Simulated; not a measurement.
# Barrier of one jump, Li in Si

Method: DFT PBEsol, scalar-relativistic, plane waves, PAW. Settings: 420 eV cutoff, 2×2×2 k-mesh, shifted by half a step, Gaussian smearing of 0.02 eV, no spin polarisation.

In a supercell of 32 host sites with charge +1, interstitial Li hops to an equivalent place, moving 2.35 Å between the relaxed ends. Climbing-image nudged elastic band at fixed cell with images 0 (start) to 6 (end), the path measured over all atoms, converged to 0.05 eV/Å; the order of the saddle wasn't checked, and the small cell leaves errors of about a tenth of an eV.

Start:

```
CELL_PARAMETERS angstrom
-5.43383 -5.43383 5.43383
5.43383 -5.43383 -5.43383
5.43383 5.43383 5.43383
ATOMIC_POSITIONS crystal
Si 0.24933 0.74894 0.74895
Si 0.00000 0.74116 0.99999
Si 0.49962 0.49961 0.75069
Si 0.25105 0.50037 0.99999
Si 0.00000 0.50038 0.25106
Si 0.74895 0.74895 0.24933
Si 0.49962 0.75070 0.49961
Si 0.00000 0.99999 0.74115
Si 0.74895 0.24933 0.74895
Si 0.50038 0.25108 0.99999
Si 0.25889 0.25888 0.25888
Si 0.00000 0.25107 0.50038
Si 0.75068 0.49962 0.49962
Si 0.74112 0.99999 0.99999
Si 0.50038 0.99999 0.25107
Si 0.25105 0.99999 0.50037
Si 0.25000 0.75000 0.50000
Si 0.00000 0.74898 0.74898
Si 0.50662 0.50664 0.50663
Si 0.25000 0.50000 0.75000
Si 0.00000 0.49342 0.00001
Si 0.74899 0.74899 0.00000
Si 0.50000 0.74999 0.24998
Si 0.00000 0.00002 0.49341
Si 0.75000 0.25000 0.50000
Si 0.50000 0.24999 0.74998
Si 0.25101 0.25101 0.00000
Si 0.00000 0.25101 0.25100
Si 0.75000 0.50000 0.25001
Si 0.74899 0.00000 0.74899
Si 0.49338 0.00002 0.00001
Si 0.25102 0.00000 0.25102
Li 0.00003 0.00009 0.00008
```

Atom 33 jumps to (1.358, 1.359, 1.358) Å.

(1) Give the energy along the band and the structure at its top.

Results:

(1)
```tsv
image	path (Å)	E − E(0) (eV)	Li x (Å)	Li y (Å)	Li z (Å)	force on Li (eV/Å)
0	0.00	0.000	0.001	0.000	0.000	0.00
1	0.40	0.175	0.222	0.222	0.222	0.75
2	0.79	0.501	0.450	0.450	0.450	0.70
3	1.19	0.659	0.679	0.679	0.679	0.00
4	1.59	0.501	0.908	0.908	0.908	0.70
5	1.99	0.175	1.137	1.137	1.136	0.75
6	2.38	0.000	1.358	1.359	1.358	0.00
```

Barrier 0.66 eV. Image 3:
```
CELL_PARAMETERS angstrom
-5.43383 -5.43383 5.43383
5.43383 -5.43383 -5.43383
5.43383 5.43383 5.43383
ATOMIC_POSITIONS crystal
Si 0.24837 0.74858 0.74859
Si 0.00000 0.73928 0.99600
Si 0.49327 0.49327 0.74449
Si 0.25142 0.49979 0.00001
Si 0.00000 0.50673 0.25122
Si 0.74964 0.74965 0.25013
Si 0.50021 0.75164 0.50022
Si 0.00000 0.00000 0.75050
Si 0.74858 0.24837 0.74859
Si 0.49978 0.25142 0.00001
Si 0.26072 0.26072 0.25673
Si 0.00000 0.25036 0.50049
Si 0.75163 0.50021 0.50023
Si 0.73927 0.00000 0.99600
Si 0.50672 0.00000 0.25122
Si 0.25036 0.00000 0.50049
Si 0.25142 0.75163 0.50141
Si 0.00000 0.74964 0.74951
Si 0.50673 0.50673 0.50551
Si 0.24836 0.49979 0.74978
Si 0.00000 0.49328 0.99878
Si 0.73928 0.73928 0.99327
Si 0.50021 0.74858 0.24999
Si 0.00000 0.00000 0.49950
Si 0.75163 0.25142 0.50141
Si 0.49979 0.24837 0.74977
Si 0.25035 0.25036 0.99987
Si 0.00000 0.26073 0.25400
Si 0.74858 0.50022 0.24999
Si 0.74964 0.00000 0.74951
Si 0.49327 0.00000 0.99878
Si 0.26072 0.00000 0.25400
Li 0.99999 0.00001 0.12500
```

Cost: 1 run of about 7.9 core-minutes, on Intel Xeon Platinum 8375C (Ice Lake) (shared hosts).